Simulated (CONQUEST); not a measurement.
The system is Al.

```
Al
1.0
     2.86351    0.00000    0.00000
     0.00000    2.86351    0.00000
     0.00000    0.00000    4.04961
Al
2
Cartesian
  0.0000 0.0000 0.0000
  1.4318 1.4318 2.0248
```

Base run:

```yaml
Program: CONQUEST 1.3
Functional: PBE
Potentials_or_basis: PseudoDojo NC PBE, SZP, grid cutoff 120 Ha
k_mesh: 9 × 9 × 7
Occupations: fermi-dirac, width 0.05 eV
Spin: no spin polarisation
```

Its results: band gap on the k mesh none (metal or under the smearing width); pressure 6.7 GPa.

Q: The run is repeated on the same cell with these changes: potentials or basis from PseudoDojo NC PBE, SZP, grid cutoff 120 Ha to PseudoDojo NC PBE, SZ, grid cutoff 120 Ha. What comes out?

A: Band gap on the k mesh none (metal or under the smearing width); pressure 14.7 GPa.

Caveats: the atomic basis is small; the basis of atomic orbitals isn't converged, which shifts pressures, moduli and gaps; the run breaks the cell's symmetry a little.

Timing: of two timed runs behind this (PBE single point), the shorter took 6.5 s of wall time and the longer 21 s, on one thread of Intel Xeon Platinum 8488C (Sapphire Rapids). Launch command: `Conquest`. The hosts were shared, so the times are rough.
